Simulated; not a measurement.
The system is MnRh.

```
Rh Mn
1.0
     3.04400    0.00000    0.00000
     0.00000    3.04400    0.00000
     0.00000    0.00000    3.04400
Rh Mn
1 1
Direct
  0.50000 0.50000 0.50000
  0.00000 0.00000 0.00000
```

Base run:

```yaml
Program: an electronic-structure code
Functional: PBEsol
Potentials_or_basis: all-electron LAPW, non-relativistic
Cutoff: 277 eV
Density_cutoff: 1109 eV
Basis_error_allowed: 0.001 eV/atom
k_mesh: 9 × 9 × 9
Occupations: fermi-dirac, width 0.05 eV
Spin: collinear spin, ferromagnetic start
Starting_moments: "[0.6, 4.0] μB"
```

Its results: pressure -4.2 GPa; net moment 4.10 μB per cell; site moments Rh +0.50; Mn +3.57 μB.

Q: After a change of settings the same cell gave: pressure -16.5 GPa; net moment 4.06 μB per cell; site moments Rh +0.55; Mn +3.45 μB. Which change was it?
A. potentials or basis from all-electron LAPW, non-relativistic to all-electron LAPW, inner shells corrected to Dirac's equation
B. functional from PBEsol to LDA; potentials or basis from all-electron LAPW, non-relativistic to all-electron LAPW, scalar-relativistic
C. potentials or basis from all-electron LAPW, non-relativistic to all-electron LAPW, scalar-relativistic
D. potentials or basis from all-electron LAPW, non-relativistic to all-electron LAPW, scalar-relativistic; k mesh from 9 × 9 × 9 to 7 × 7 × 7

A: B.

Caveats: relativity is left out, which matters for the heavier elements (some runs).

Not every run made on this cell is shown here.

Wall-clock times with 2 atoms in the input: LDA band structure, 5.6 s on 2 threads of AMD EPYC 9R45 (Zen 5); PBEsol band structure (5 runs), 13 to 16 s each on 2 threads of Arm Neoverse V2. Launch command: `dft run input.yaml --threads 2 --pin off --max-ram 6144MiB --backend cpu --events-out ev --progress --plain --runs-dir out`. This isn't a like-for-like benchmark. The hosts were shared, and the program was a development build.
